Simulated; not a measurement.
Space group I4/mmm (No. 139). a = 3.150 Å, b = 3.150 Å, c = 8.474 Å, α = 90.00°, β = 90.00°, γ = 90.00°
```csv
atom,site,symmetry,x,y,z
Al,4e,4mm,0.5000,0.5000,0.1594
Ru,2a,4/mmm,0.0000,0.0000,0.0000
```

Equation of state of this Al$_{2}$Ru structure (not necessarily the ground state), with shape and atoms relaxed at each volume where symmetry leaves them free. It has no gap at any of these volumes. The calculation used an electronic-structure code, DFT PBE, scalar-relativistic, plane waves, PAW.

Cutoff 420 eV; k points 18×18×18 on the computed 3-atom cell (Γ-centred); Gaussian smearing, width 0.10 eV; no spin polarisation.

| V (Å³/atom) | E − E(largest V) (meV/atom) | P (GPa) |
| --- | --- | --- |
| 12.331 | 71.45 | 28.37 |
| 12.751 | 9.01 | 19.47 |
| 13.171 | -31.86 | 11.91 |
| 13.592 | -54.42 | 5.48 |
| 14.012 | -61.41 | 0.02 |
| 14.432 | -55.17 | -4.62 |
| 14.853 | -37.73 | -8.54 |
| 15.413 | 0.00 | -12.83 |

Problem. Fit a third-order Birch–Murnaghan equation to E(V).

Solution. V0 = 14.01 Å³/atom, B0 = 167 GPa, B0' = 4.4.

Wall times with 3 atoms in the input, where recorded: PBE fixed-volume relaxation (7 runs), 45 to 60 s each on one thread (processor not recorded); PBE cell relaxation, 65 s on one thread of Arm Neoverse V2. This isn't a like-for-like benchmark. Some hosts were shared, and the program was a development build.
